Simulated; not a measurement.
ScRu, one cell by several methods

```
Sc Ru
1.0
     3.26250    0.00000    0.00000
     0.00000    3.26250    0.00000
     0.00000    0.00000    3.19853
Sc Ru
1 1
Direct
  0.50000 0.50000 0.50000
  0.00000 0.00000 0.00000
```

Atom numbers follow the list: Sc1, Ru2.

The cell is the one relaxed in the Materials Project (mp-30867), not relaxed further here; entries there can be hypothetical. The listed cell was then made from it by scaling, straining or moving an atom.

Spin polarisation is left out, and whether a magnetic state lies lower isn't shown here.

Levels of theory: DFT, LDA, PAW with the program's default frozen-core files, scalar-relativistic; DFT, LDA, all-electron LAPW, scalar-relativistic.

For PAW: a Γ-centred 10×10×10 k mesh, Fermi–Dirac smearing of 0.08 eV, cutoff 420 eV, no spin polarisation; the PAW files were made with PBE, and the program remakes their frozen cores for this functional. LAPW targets a basis error of 0.5 meV/atom. The runs share mesh, smearing and spin set-up. Plane-wave (PAW) pressures include the program's estimate of the Pulay term.

Stress and pressure are positive in compression.

The change that made this cell: x and y strained by +2 %, z held.

PAW results:

```csv
quantity,PAW
pressure (GPa),-13.58
stress xx (GPa),-14.40
stress zz (GPa),-11.95
```

Question: What does all-electron LAPW give for the same quantities?

Answer: 
```json
{"quantity": "pressure (GPa)", "LAPW": "-13.56"}
{"quantity": "stress xx (GPa)", "LAPW": "-14.38"}
{"quantity": "stress zz (GPa)", "LAPW": "-11.93"}
```

Timing: of two timed runs behind this (inputs of 2 atoms), the shorter took 5.1 s of wall time and the longer 30 s, on one thread of Arm Neoverse V2. Launch command: `dft run input.yaml --threads 1 --pin off --max-ram 2048MiB --backend cpu --events-out ev --progress --plain --runs-dir out`. The hosts were shared with other jobs. The program was a development build.
